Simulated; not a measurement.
SiO$_{2}$: symmetry broken, then relaxed

Computed with DFT r2SCAN, scalar-relativistic, plane waves, PAW. Cutoff 500 eV, Γ-centred 6×6×4 k-points, Gaussian smearing of 0.05 eV. No spin polarisation. Energies are free energies at this smearing, counted from the undisturbed cell; pressure is positive in compression.

The undisturbed cell (relaxed at this level):

```
CELL_PARAMETERS angstrom
5.05968 0.00000 0.00000
-2.52984 4.38181 0.00000
0.00000 0.00000 5.54109
ATOMIC_POSITIONS crystal
Si 0.00000 0.50000 0.33333
Si 0.50000 0.50000 0.66667
Si 0.50000 0.00000 0.00000
O 0.58350 0.79175 0.83333
O 0.79175 0.58350 0.50000
O 0.79175 0.20825 0.16667
O 0.41650 0.20825 0.83333
O 0.20825 0.41650 0.50000
O 0.20825 0.79175 0.16667
```

The atoms are displaced (Å, in the unstrained cell):

```csv
atom,ux,uy,uz
Si1,0.001,0.000,0.007
Si2,0.001,0.000,0.007
Si3,0.001,0.000,0.007
O4,0.001,0.000,0.007
O5,0.001,0.000,0.007
O6,-0.008,0.002,-0.053
O7,0.001,0.000,0.007
O8,0.001,0.000,0.007
O9,0.001,0.000,0.007
```

Cell and atoms are then relaxed.

Question: Does the relaxation return to the undisturbed structure?

Answer: No. It ends 10.3 meV/atom below it. The disturbance itself cost 5.5 meV/atom. The final space group reads P3_121 (tolerance 0.05 Å) and the volume changes by -7.61 %.

Final structure:

```xyz
9
Lattice="4.9204 -0.0006 0.0003 -2.4608 4.2603 -0.0004 0.0003 -0.0003 5.4149" Properties=species:S:1:pos:R:3 pbc="T T T"
Si   -1.3064    2.2627    1.8048
Si    1.1534    1.9967    3.6099
Si    2.6132   -0.0003    5.4151
O     1.0884    3.1127    4.7771
O     2.1529    2.4992    2.4435
O     3.5495    1.1476    0.6364
O     1.6779    0.6122    4.2480
O    -0.3075    1.7588    2.9711
O    -0.7812    3.6477    1.1683
```

The relaxation, step by step (energy from the first step; small jumps at an unchanged geometry come where the plane waves are selected anew for the new cell):

```tsv
step	ΔE (meV/atom)	largest force component (eV/Å)	pressure (GPa)
1	0.0	1.603	0.19
2	-3.4	0.965	0.08
3	-5.5	0.020	-0.01
4	-5.6	0.028	0.08
5	-6.7	0.231	0.26
6	-10.9	0.394	-0.67
7	-16.2	0.012	-0.32
8	-16.4	0.002	-0.01
9	-15.9	0.002	0.03
```

Cost: 3 runs of about 8.5 core-minutes in all, on AMD EPYC 7R32 (Zen 2) (shared hosts).